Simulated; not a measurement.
# WN2: properties at the relaxed cell, part 2 of 3

Aim: for WN2, repeat the electronic structure at other levels of theory.

DFT PBE, scalar-relativistic, plane waves, PAW. Earlier steps stand in the parts before. Steps at another level of theory say so in their titles or inputs.

### 5 The same geometry with PBE with spin-orbit coupling

input.yaml

```yaml
crystal:
  lattice:
    - [2.931002378, 0.0, 0.0]
    - [-1.465501189, 2.5383225179, 0.0]
    - [0.0, 0.0, 7.7860785287]
  atoms:
    - { symbol: W, position: [0.3333333333, 0.6666666667, 0.75] }
    - { symbol: W, position: [0.6666666667, 0.3333333333, 0.25] }
    - { symbol: "N", position: [0.0, 0.0, 0.9096526722] }
    - { symbol: "N", position: [0.0, 0.0, 0.0903473278] }
    - { symbol: "N", position: [0.0, 0.0, 0.4096526722] }
    - { symbol: "N", position: [0.0, 0.0, 0.5903473278] }
basis:
  ecutwfc: 420
kpoints:
  mp_grid: { grid: [12, 12, 4] }
  band_path:
    path:
      - [[0.0, 0.0, 0.0], [0.5, 0.0, 0.0], [0.33333333, 0.33333333, 0.0], [0.0, 0.0, 0.0], [0.0, 0.0, 0.5], [0.5, 0.0, 0.5], [0.33333333, 0.33333333, 0.5], [0.0, 0.0, 0.5]]
      - [[0.5, 0.0, 0.5], [0.5, 0.0, 0.0]]
      - [[0.33333333, 0.33333333, 0.5], [0.33333333, 0.33333333, 0.0]]
    npoints: 10
hamiltonian:
  xc: pbe
scf:
  occupations: { method: gaussian, width: 0.02 }
output:
  forces: true
  stress: true
  eigenvalues: true
  populations: true
  dos: { projected: true, de: 0.02 }
  bader: false
  write_density: true
  write_potential: true
  elf: true
  volumetric_format: npy
magnetization:
  noncollinear: true
  spin_orbit: true
```

Launch:

```sh
> dft run input.yaml --threads 1 --pin off --max-ram 2560MiB --backend cpu --events-out ev --progress --plain --runs-dir out
```

Log:

```text
Warning: RAYON_NUM_THREADS=1 ignored (pool sized by the plan → 1); use --threads N
Engine: dft, x86_64-unknown-linux-gnu
Pseudopotentials: kind: paw_fr
Pseudopotential: W, paw_fr, valence charge 14, recommended cutoff 420 eV (normal), W.paw#standard-fr
Pseudopotential: N, paw_fr, valence charge 5, recommended cutoff 420 eV (normal), N.paw#standard-fr
Functional definition: PBE
  parameter kappa = 0.804
  parameter beta = 0.06672455060314922
  exchange = pbe_x(kappa = kappa, mu = beta*pi^2/3)
  correlation = pbe_c(beta = beta)
non-collinear run that drives no moment, with spin-orbit: no starting moment large enough to seed its density (crystal.atoms[].spin), no starting occupations that ask for one, no magnetisation constraint and no magnetic field, so the semilocal B_xc is pinned to zero
Crystal: 6 atoms, lattice volume = 57.927 Å³
Basis set: ecut = 420 eV, 1119 PW (Γ), exchange–correlation on 40×40×108 points (8 copies of the dense FFT grid, shifted against one another)
Bands: 60, of which v1, the nominal top of the filled ones, is band 48 counted from 1 (47 counted from 0)
Symmetry: 24 space group operations + 24 with time reversal
Magnetic group: BNS 194.264 (UNI 1494), of the structure as read, at distance tolerance 3.9e-5 Å
k-points: 57 of 576
Projection manifold: j_resolved (fully-relativistic pseudo-atomic orbitals)
Non-local potential: W, projectors of the file, l = 0: 3, l = 1: 4, l = 2: 4, l = 3: 2
Non-local potential: N, projectors of the file, l = 0: 2, l = 1: 4, l = 2: 2
PAW form: soft (Blöchl's): semilocal exchange-correlation on the pseudo side does not see the compensation charge
PAW one-centre angular grid: W, 590 points (default); XC on 64 Gauss nodes
PAW one-centre angular grid: N, 110 points (default); XC on 64 Gauss nodes
Initial density: superposition of atomic densities (chi_scale 0.1, normalization cell, long waves kept (reshape's long-wave potential 0.00 eV rms))
Initial wavefunctions: pseudopotential atomic-orbital guess
Functional: x = pbe(κ = 0.804, μ = 0.2195149727645171), c = pbe(β = 0.06672455060314922)
SCF iter   1: F=—  HF=-22357.737321 eV  |F-HF|=—  |Δ(HF+E_count)|=         —  Δρ=1.04e-1  dr2=4.67e0  dr2_m=0.00e0 (ungated)  ethr=3.10e-3  |M|=0.00e0 ∫|m|=0.00e0 μB  |m|>n=0.0e0 m-floor=0.0e0 τ_xc=0.0e0  β_m=0.30  ⟨swp⟩=6.0  Hψ=8070  notcnv=0  defer=8
preconditioner: auto → Resta (q_TF=auto, 2.644 Å⁻¹)  ε∞=6.8  [insulator: Δε(μ)=1.170 eV  Ē_g=11.507 eV  σ=0.020 eV  W_gap=1.00  n_scr=24 (ndim 8)  ℏωp=27.6 eV  f_vac=0.000  D(μ)=0.00/eV (n_scr^D=0)  ε∞_Penn≈6.8]
spin=Noncollinear: Resta preconditioning applied to the charge; magnetization (m_x, m_y, m_z) channels mix plain (no charge-response kernel on spin).
SCF iter   2: F=—  HF=-22356.889974 eV  |F-HF|=—  |Δ(HF+E_count)|=   8.47e-1  Δρ=6.35e-2  dr2=1.73e0  dr2_m=0.00e0 (ungated)  ethr=3.10e-3  |M|=0.00e0 ∫|m|=0.00e0 μB  |m|>n=0.0e0 m-floor=0.0e0 τ_xc=0.0e0  β_m=0.49  ⟨swp⟩=2.1  Hψ=2917  notcnv=0  defer=342
SCF iter   3: F=—  HF=-22356.451184 eV  |F-HF|=—  |Δ(HF+E_count)|=   4.39e-1  Δρ=2.20e-2  dr2=2.54e-1  dr2_m=0.00e0 (ungated)  ethr=3.10e-3  |M|=0.00e0 ∫|m|=0.00e0 μB  |m|>n=0.0e0 m-floor=0.0e0 τ_xc=0.0e0  β_m=0.65  ⟨swp⟩=2.0  Hψ=2508  notcnv=0  defer=342
SCF iter   4: F=—  HF=-22356.408160 eV  |F-HF|=—  |Δ(HF+E_count)|=   4.30e-2  Δρ=4.95e-3  dr2=1.14e-2  dr2_m=0.00e0 (ungated)  ethr=5.30e-4  |M|=0.00e0 ∫|m|=0.00e0 μB  |m|>n=0.0e0 m-floor=0.0e0 τ_xc=0.0e0  β_m=0.83  ⟨swp⟩=2.0  Hψ=2736  notcnv=0  defer=338
SCF iter   5: F=—  HF=-22356.412301 eV  |F-HF|=—  |Δ(HF+E_count)|=   4.14e-3  Δρ=8.40e-4  dr2=3.42e-4  dr2_m=0.00e0 (ungated)  ethr=2.37e-5  |M|=0.00e0 ∫|m|=0.00e0 μB  |m|>n=0.0e0 m-floor=0.0e0 τ_xc=0.0e0  β_m=0.91  ⟨swp⟩=2.0  Hψ=2750  notcnv=0  defer=338
SCF iter   6: F=—  HF=-22356.412541 eV  |F-HF|=—  |Δ(HF+E_count)|=   2.39e-4  Δρ=2.17e-4  dr2=1.34e-5  dr2_m=0.00e0 (ungated)  ethr=7.12e-7  |M|=0.00e0 ∫|m|=0.00e0 μB  |m|>n=0.0e0 m-floor=0.0e0 τ_xc=0.0e0  β_m=0.96  ⟨swp⟩=2.0  Hψ=2271  notcnv=0  defer=338
SCF iter   7: F=—  HF=-22356.412568 eV  |F-HF|=—  |Δ(HF+E_count)|=   2.79e-5  Δρ=2.00e-5  dr2=9.88e-8  dr2_m=0.00e0 (ungated)  ethr=2.08e-10  |M|=0.00e0 ∫|m|=0.00e0 μB  |m|>n=0.0e0 m-floor=0.0e0 τ_xc=0.0e0  β_m=0.98  ⟨swp⟩=16.6  Hψ=15739  notcnv=0
SCF iter   8: F=-22356.412569 eV  HF=-22356.412569 eV  |F-HF|=3.12e-9  |Δ(HF+E_count)|=   3.15e-7  Δρ=2.17e-6  dr2=1.40e-9  dr2_m=0.00e0 (ungated)  ethr=2.06e-10  |M|=0.00e0 ∫|m|=0.00e0 μB  |m|>n=0.0e0 m-floor=0.0e0 τ_xc=0.0e0  ⟨swp⟩=6.9  Hψ=10679  notcnv=0
SCF 1 converged in 8 iterations: F = -22356.412569 eV  dr2 = 1.40e-9
NSCF: frozen V_eff on 93 k-points
SCF converged after 8 iterations
Magnetization: |M| = 0.0000 μB,  M = (+0.0000, +0.0000, +0.0000) μB
Absolute magnetization: 0.0000 μB (∫|m|)
  site 0: m = (+0.0000, +0.0000, +0.0000) μB, |m| = 0.0000 μB  (R = 0.87 Å)
  site 1: m = (+0.0000, +0.0000, +0.0000) μB, |m| = 0.0000 μB  (R = 0.87 Å)
  site 2: m = (+0.0000, +0.0000, +0.0000) μB, |m| = 0.0000 μB  (R = 0.58 Å)
  site 3: m = (+0.0000, +0.0000, +0.0000) μB, |m| = 0.0000 μB  (R = 0.58 Å)
  site 4: m = (+0.0000, +0.0000, +0.0000) μB, |m| = 0.0000 μB  (R = 0.58 Å)
  site 5: m = (+0.0000, +0.0000, +0.0000) μB, |m| = 0.0000 μB  (R = 0.58 Å)
Free energy (F): -22356.412569 eV
Harris-Foulkes:  -22356.412569 eV  (|F-HF|=3.12e-9)
Internal energy: -22356.412569 eV  (E = F + TS)
E sigma→0 (E₀):  -22356.412569 eV
Fermi energy:    18.042945 eV
--- Per-component energies (eV) ---
  E_band       = -187.323184
  E_kinetic    = 1429.956199
  E_local      = -2131.788860  (includes V_loc(G=0)·N_el)
  E_nonlocal   = 170.187327
  E_hartree    = 725.419193
  E_xc         = -773.847116
  E_vxc        = -783.324063  (∫ρ·V_xc dr)
  E_paw        = -17674.746874  (= ΣΔE_a)
  E_vpaw       = -323.192992  (= ΣTr[D̂ρ^β])
  E_aug_tail   = 0.000280  (compensation charges beyond the density's cutoff)
  E_ewald      = -4101.592719
  E_smearing   = -0.000000  (= −TS)
  E_closure    = -0.000000  (closes the sum)
  Σ components = -22356.412569   (vs F -22356.412569, Δ=0.00e0)
--- Forces (eV/Å), atoms counted from 1 ---
  atom   1  W      0.00000000     0.00000000     0.00000000
  atom   2  W      0.00000000    -0.00000000     0.00000000
  atom   3  N      0.00000000     0.00000000    -0.00098930
  atom   4  N      0.00000000    -0.00000000     0.00098930
  atom   5  N      0.00000000    -0.00000000    -0.00098930
  atom   6  N     -0.00000000     0.00000000     0.00098930
  max |Σ_I F_I| component: 4.16e-17 eV/Å
--- Stress (GPa, compression-positive) ---
       -0.247631       0.000000       0.000000
       -0.000000      -0.247631       0.000000
        0.000000       0.000000      -0.185751
  P = ⅓ Tr σ = -0.2270 GPa (-2.270 kbar)
--- Band table (eV; the first three rows and the last of 57) ---
  k-point 0: bands = ["-57.0266", "-57.0266", "-57.0264", "-57.0264", "-28.3688", "-28.3688", "-28.3652", "-28.3652", "-18.6893", "-18.6893", "-18.6540", "-18.6540", "-18.4421", "-18.4421", "-18.4419", "-18.4419", "-3.2434", "-3.2434", "-2.2509", "-2.2509", "1.7250", "1.7250", "5.6051", "5.6051", "6.3542", "6.3542", "11.3518", "11.3518", "11.4744", "11.4744", "11.7468", "11.7468", "12.4157", "12.4157", "12.4815", "12.4815", "13.0547", "13.0547", "13.3642", "13.3642", "14.3094", "14.3094", "15.2876", "15.2876", "15.4898", "15.4898", "16.5527", "16.5527", "18.6276", "18.6276", "19.1043", "19.1043", "20.1502", "20.1502", "20.5397", "20.5397", "20.9817", "20.9817", "21.4120", "21.4120"]
  k-point 1: bands = ["-57.0266", "-57.0266", "-57.0264", "-57.0264", "-28.3683", "-28.3683", "-28.3657", "-28.3657", "-18.6842", "-18.6842", "-18.6592", "-18.6592", "-18.4420", "-18.4420", "-18.4420", "-18.4420", "-3.1289", "-3.1289", "-2.4411", "-2.4411", "2.1179", "2.1179", "4.4110", "4.4110", "7.6647", "7.6647", "10.8876", "10.8876", "11.4373", "11.4373", "11.5554", "11.5554", "12.1037", "12.1037", "12.1560", "12.1560", "13.5751", "13.5751", "13.7437", "13.7437", "14.9554", "14.9554", "15.0335", "15.0335", "15.1362", "15.1362", "16.3854", "16.3854", "18.9383", "18.9383", "19.2628", "19.2628", "19.9859", "19.9859", "20.2263", "20.2263", "21.0308", "21.0308", "21.5699", "21.5699"]
  k-point 2: bands = ["-57.0265", "-57.0265", "-57.0265", "-57.0265", "-28.3670", "-28.3670", "-28.3670", "-28.3670", "-18.6717", "-18.6717", "-18.6717", "-18.6717", "-18.4420", "-18.4420", "-18.4420", "-18.4420", "-2.8199", "-2.8199", "-2.8199", "-2.8199", "3.1034", "3.1034", "3.1034", "3.1034", "9.3238", "9.3238", "9.3238", "9.3238", "11.6924", "11.6924", "11.6924", "11.6924", "11.7936", "11.7936", "11.7936", "11.7936", "14.3791", "14.3791", "14.3791", "14.3791", "14.4248", "14.4248", "14.4248", "14.4248", "15.8466", "15.8466", "15.8466", "15.8466", "19.5854", "19.5854", "19.5854", "19.5854", "19.6211", "19.6211", "19.6211", "19.6211", "21.2912", "21.2912", "21.2912", "21.2912"]
  k-point 56: bands = ["-56.9643", "-56.9643", "-56.9643", "-56.9643", "-28.5669", "-28.5669", "-28.5363", "-28.5363", "-19.2145", "-19.2145", "-19.0689", "-19.0689", "-18.7611", "-18.7611", "-18.7127", "-18.7127", "-1.8452", "-1.8452", "-1.7698", "-1.7698", "4.1148", "4.1148", "4.3818", "4.3818", "9.0305", "9.0305", "9.0642", "9.0642", "9.1176", "9.1176", "9.2309", "9.2309", "10.6515", "10.6515", "10.9427", "10.9427", "12.7303", "12.7303", "12.7817", "12.7817", "14.8663", "14.8663", "15.0068", "15.0068", "17.1730", "17.1730", "17.4953", "17.4953", "18.9883", "18.9883", "19.0246", "19.0246", "20.2032", "20.2032", "20.7113", "20.7113", "22.7817", "22.7817", "23.1937", "23.1937"]
--- Löwdin populations: 6 sites ---
  site symbol       q [e]
     0      W     13.0492
     1      W     13.0492
     2      N      5.4122
     3      N      5.4122
     4      N      5.4122
     5      N      5.4122
  spilling = 0.005272 (of n_electrons = 48.000000)
```

It took 1.8 min on 1 thread of Intel Xeon at 2.70GHz, shared host; peak memory 0.71 GiB.

Site by site:

| atom | Löwdin electrons |
| --- | --- |
| W1 | 13.05 |
| W2 | 13.05 |
| N3 | 5.41 |
| N4 | 5.41 |
| N5 | 5.41 |
| N6 | 5.41 |

The Löwdin counts miss 0.25 of the 48 electrons, which the atomic orbitals do not span, so they are no charges.

bands.tsv at the labelled points (eV, zero at the valence-band top; the bands nearest the gap):

| point | band 45 | band 46 | band 47 | band 48 | band 49 | band 50 | band 51 | band 52 |
| --- | --- | --- | --- | --- | --- | --- | --- | --- |
| Γ | -2.00 | -2.00 | -0.94 | -0.94 | 1.13 | 1.13 | 1.61 | 1.61 |
| M | -1.52 | -1.52 | -0.99 | -0.99 | 3.00 | 3.00 | 3.50 | 3.50 |
| K | -0.85 | -0.85 | -0.44 | -0.44 | 1.51 | 1.51 | 1.54 | 1.54 |
| Γ | -2.00 | -2.00 | -0.94 | -0.94 | 1.13 | 1.13 | 1.61 | 1.61 |
| A | -1.65 | -1.65 | -1.65 | -1.65 | 2.09 | 2.09 | 2.09 | 2.09 |
| L | -1.55 | -1.55 | -1.55 | -1.55 | 3.13 | 3.13 | 3.13 | 3.13 |
| H | -0.32 | -0.32 | 0.00 | 0.00 | 1.49 | 1.49 | 1.53 | 1.53 |
| A | -1.65 | -1.65 | -1.65 | -1.65 | 2.09 | 2.09 | 2.09 | 2.09 |
| L | -1.55 | -1.55 | -1.55 | -1.55 | 3.13 | 3.13 | 3.13 | 3.13 |
| M | -1.52 | -1.52 | -0.99 | -0.99 | 3.00 | 3.00 | 3.50 | 3.50 |
| H | -0.32 | -0.32 | 0.00 | 0.00 | 1.49 | 1.49 | 1.53 | 1.53 |
| K | -0.85 | -0.85 | -0.44 | -0.44 | 1.51 | 1.51 | 1.54 | 1.54 |

Highest filled and lowest empty level along the path:

```
distance (1/Å)  highest filled (eV)  lowest empty (eV)
          0.00                -0.94               1.13
          0.50                -1.65               1.59
          0.99                -1.25               2.49
          1.38                -1.03               2.80
          1.67                -0.85               1.60
          1.95                -0.44               1.51
          2.52                -1.57               1.55
          3.10                -1.31               1.32
          3.46                -0.97               1.19
          3.62                -1.19               1.56
          3.78                -1.65               2.09
          4.28                -1.60               2.21
          4.78                -1.45               2.61
          5.17                -1.22               2.76
          5.45                -0.47               1.93
          5.74                 0.00               1.49
          6.31                -1.42               2.01
          6.88                -1.68               2.09
          7.21                -1.52               3.10
          7.37                -1.29               3.02
          7.53                -1.00               3.00
          7.65                -0.04               1.49
          7.81                -0.29               1.50
          7.97                -0.44               1.51
```

Counts of states by energy window (eV from the valence-band top), total and by projection:

```
from  to  total  W 5d  N 2p
  -8  -7   3.39  0.68  2.46
  -7  -6   2.56  0.55  1.91
  -6  -5   2.81  0.63  2.05
  -5  -4   1.61  0.54  0.91
  -4  -3   2.13  0.85  1.17
  -3  -2   4.00  1.79  1.98
  -2  -1   3.04  1.94  0.97
  -1   0   0.65  0.36  0.27
   0   1   0.00  0.00  0.00
   1   2   1.57  0.99  0.38
   2   3   3.60  2.42  0.82
```

The solved bands begin to run out at 3.8 eV, so nothing above is shown.

A further 28 or so states lie below the table's range.

Density in a lattice plane of the grid's cell (edges 2.93 and 7.79 Å, at 0.000 of the third edge), which holds N.

Values in e/Å³, 12 rows by 6 columns:
```
3.39 2.29 0.40 0.16 0.40 2.29
1.61 1.03 0.48 0.44 0.48 1.03
0.30 0.35 0.74 1.36 0.73 0.35
1.56 0.99 0.48 0.42 0.48 0.99
3.41 2.30 0.40 0.16 0.40 2.30
2.26 1.02 0.20 0.08 0.20 1.02
3.41 2.30 0.40 0.16 0.40 2.30
1.56 0.99 0.48 0.42 0.48 0.99
0.30 0.35 0.73 1.36 0.74 0.35
1.61 1.03 0.48 0.44 0.48 1.03
3.39 2.29 0.40 0.16 0.40 2.29
2.15 0.98 0.19 0.07 0.19 0.98
```
Columns run along the first of these edges and rows up along the second, over one cell in 6 and 12 even steps from the bottom left corner. Atoms in the plane (fractional): N at (0.00, 0.91), N at (0.00, 0.09), N at (0.00, 0.41), N at (0.00, 0.59).

ELF in the same plane.

Ten even steps from '0' (0.03) to '9' (0.86):
```
3685101586
0598313895
6895101598
4432232234
1112454211
4432222234
6895101598
0598313895
3675101576
9852000258
3675101576
0598313895
6895101598
4432222234
1112454211
4432232234
6895101598
0598313895
3685101586
9852000258
```
Columns run along the first of these edges and rows up along the second, over one cell in 10 and 20 even steps from the bottom left corner. Atoms in the plane (fractional): N at (0.00, 0.91), N at (0.00, 0.09), N at (0.00, 0.41), N at (0.00, 0.59).

Both are smooth fields of the valence electrons: close to the nuclei they are not physical.

Outside the cores ELF peaks at 0.88 on the N–W line, 0.7 Å from N; 0.86 on the N–N line, 0.7 Å from N; 0.64 between the atoms, 1.7 Å from W.

### 6 Seeking the band edges over the whole zone (PBE with spin-orbit coupling)

input.yaml

```yaml
crystal:
  lattice:
    - [2.931002378, 0.0, 0.0]
    - [-1.465501189, 2.5383225179, 0.0]
    - [0.0, 0.0, 7.7860785287]
  atoms:
    - { symbol: W, position: [0.3333333333, 0.6666666667, 0.75] }
    - { symbol: W, position: [0.6666666667, 0.3333333333, 0.25] }
    - { symbol: "N", position: [0.0, 0.0, 0.9096526722] }
    - { symbol: "N", position: [0.0, 0.0, 0.0903473278] }
    - { symbol: "N", position: [0.0, 0.0, 0.4096526722] }
    - { symbol: "N", position: [0.0, 0.0, 0.5903473278] }
basis:
  ecutwfc: 420
kpoints:
  mp_grid: { grid: [12, 12, 4] }
  band_path: { path: [VBM, CBM], npoints: 2 }
hamiltonian:
  xc: pbe
scf:
  occupations: { method: gaussian, width: 0.02 }
output:
  forces: false
  stress: false
  eigenvalues: true
magnetization:
  noncollinear: true
  spin_orbit: true
checkpoint:
  read: start.run
  write: ck
  compress: false
  write_wavefunctions: false
  write_every: 100000
```

Launch:

```sh
> dft run input.yaml --threads 1 --pin off --max-ram 2560MiB --backend cpu --events-out ev --progress --plain --runs-dir out
```

Log, cut to the lines that bear on the results:

```text
Warning: checkpoint.read: basis.xc_grid differs: saved 2, current 1 (points along each axis for each point of the dense box; where the key is left out runs that use forces, runs that use the stress, dielectric runs by a finite field, finite-displacement phonons, runs of [...]
Warning: RAYON_NUM_THREADS=1 ignored (pool sized by the plan → 1); use --threads N
[...]
[... 3 set-up lines as earlier in the session ...]
[...]
Magnetization: |M| = 0.0000 μB,  M = (+0.0000, +0.0000, +0.0000) μB
Absolute magnetization: 0.0000 μB (∫|m|)
  site 0: m = (+0.0000, +0.0000, +0.0000) μB, |m| = 0.0000 μB  (R = 0.87 Å)
  site 1: m = (+0.0000, +0.0000, +0.0000) μB, |m| = 0.0000 μB  (R = 0.87 Å)
  site 2: m = (+0.0000, +0.0000, +0.0000) μB, |m| = 0.0000 μB  (R = 0.58 Å)
  site 3: m = (+0.0000, +0.0000, +0.0000) μB, |m| = 0.0000 μB  (R = 0.58 Å)
  site 4: m = (+0.0000, +0.0000, +0.0000) μB, |m| = 0.0000 μB  (R = 0.58 Å)
  site 5: m = (+0.0000, +0.0000, +0.0000) μB, |m| = 0.0000 μB  (R = 0.58 Å)
Free energy (F): -22356.412564 eV
[...]
E sigma→0 (E₀):  -22356.412564 eV
Fermi energy:    18.042944 eV
[...]
--- Band table (eV; the first three rows and the last of 57) ---
[...]
```

Run time: 2.3 min. Hardware: 1 thread of Intel Xeon at 2.70GHz, shared host; peak memory 0.58 GiB.

### 7 Levels beside the edges (PBE with spin-orbit coupling)

Edit input.yaml of step 6 so:

```diff
@@ -16,3 +16,2 @@
   mp_grid: { grid: [12, 12, 4] }
-  band_path: { path: [VBM, CBM], npoints: 2 }
 hamiltonian:
@@ -25,2 +24,35 @@
   eigenvalues: true
+  eigenstates:
+    kpoints:
+      - [0.333333, 0.333333, 0.5]
+      - [0.34266267, 0.328668165, 0.5]
+      - [0.32400333, 0.337997835, 0.5]
+      - [0.333333, 0.341412732, 0.5]
+      - [0.333333, 0.325253268, 0.5]
+      - [0.333333, 0.333333, 0.524783858]
+      - [0.333333, 0.333333, 0.475216142]
+      - [0.339930073, 0.335747696, 0.5]
+      - [0.326735927, 0.330918304, 0.5]
+      - [0.339930073, 0.330034463, 0.517524834]
+      - [0.326735927, 0.336631537, 0.482475166]
+      - [0.333333, 0.339046233, 0.517524834]
+      - [0.333333, 0.327619767, 0.482475166]
+      - [0.338719488, 0.335304591, 0.514308967]
+      - [0.327946512, 0.331361409, 0.485691033]
+      - [0.268229, 0.268229, 0.0]
+      - [0.27755867, 0.263564165, 0.0]
+      - [0.25889933, 0.272893835, 0.0]
+      - [0.268229, 0.276308732, 0.0]
+      - [0.268229, 0.260149268, 0.0]
+      - [0.268229, 0.268229, 0.024783858]
+      - [0.268229, 0.268229, -0.024783858]
+      - [0.274826073, 0.270643696, 0.0]
+      - [0.261631927, 0.265814304, 0.0]
+      - [0.274826073, 0.264930463, 0.017524834]
+      - [0.261631927, 0.271527537, -0.017524834]
+      - [0.268229, 0.273942233, 0.017524834]
+      - [0.268229, 0.262515767, -0.017524834]
+      - [0.273615488, 0.270200591, 0.014308967]
+      - [0.262842512, 0.266257409, -0.014308967]
+    e_range: [-2.555107, 2.555107]
 magnetization:
```

Launch:

```sh
> dft run input.yaml --threads 1 --pin off --max-ram 2560MiB --backend cpu --events-out ev --progress --plain --runs-dir out
```

Log, cut to the lines that bear on the results:

```text
Warning: checkpoint.read: basis.xc_grid differs: saved 2, current 1 (points along each axis for each point of the dense box; where the key is left out runs that use forces, runs that use the stress, dielectric runs by a finite field, finite-displacement phonons, runs of [...]
Warning: RAYON_NUM_THREADS=1 ignored (pool sized by the plan → 1); use --threads N
[...]
[... 3 set-up lines as earlier in the session ...]
[...]
Magnetization: |M| = 0.0000 μB,  M = (+0.0000, +0.0000, +0.0000) μB
Absolute magnetization: 0.0000 μB (∫|m|)
  site 0: m = (+0.0000, +0.0000, +0.0000) μB, |m| = 0.0000 μB  (R = 0.87 Å)
  site 1: m = (+0.0000, +0.0000, +0.0000) μB, |m| = 0.0000 μB  (R = 0.87 Å)
  site 2: m = (+0.0000, +0.0000, +0.0000) μB, |m| = 0.0000 μB  (R = 0.58 Å)
  site 3: m = (+0.0000, +0.0000, +0.0000) μB, |m| = 0.0000 μB  (R = 0.58 Å)
  site 4: m = (+0.0000, +0.0000, +0.0000) μB, |m| = 0.0000 μB  (R = 0.58 Å)
  site 5: m = (+0.0000, +0.0000, +0.0000) μB, |m| = 0.0000 μB  (R = 0.58 Å)
Free energy (F): -22356.412564 eV
[...]
E sigma→0 (E₀):  -22356.412564 eV
Fermi energy:    18.042944 eV
[...]
--- Band table (eV; the first three rows and the last of 57) ---
[...]
```

It took 56 s on 1 thread of Intel Xeon at 2.70GHz, shared host; peak memory 0.58 GiB.

The search puts the valence top at k = (0.333, 0.333, 0.500) and the conduction bottom at (0.268, 0.268, 0.000), 1.06 eV apart.

Curvature masses (electron masses; step 0.02 1/Å; n/a where the band is flat or the point is no extremum):

| carrier | band | x | y | z | [110] | [101] | [011] | [111] |
| --- | --- | --- | --- | --- | --- | --- | --- | --- |
| hole | 48 spinor | 0.39 | 0.39 | 0.52 | 0.39 | 0.46 | 0.45 | 0.43 |
| hole | 47 spinor | 0.39 | 0.39 | 0.52 | 0.39 | 0.46 | 0.45 | 0.43 |
| electron | 49 spinor | 0.35 | 0.45 | 0.46 | 0.50 | 0.40 | 0.45 | 0.49 |
| electron | 50 spinor | 0.35 | 0.45 | 0.46 | 0.50 | 0.40 | 0.45 | 0.49 |

(Continued in part 3 of 3.)
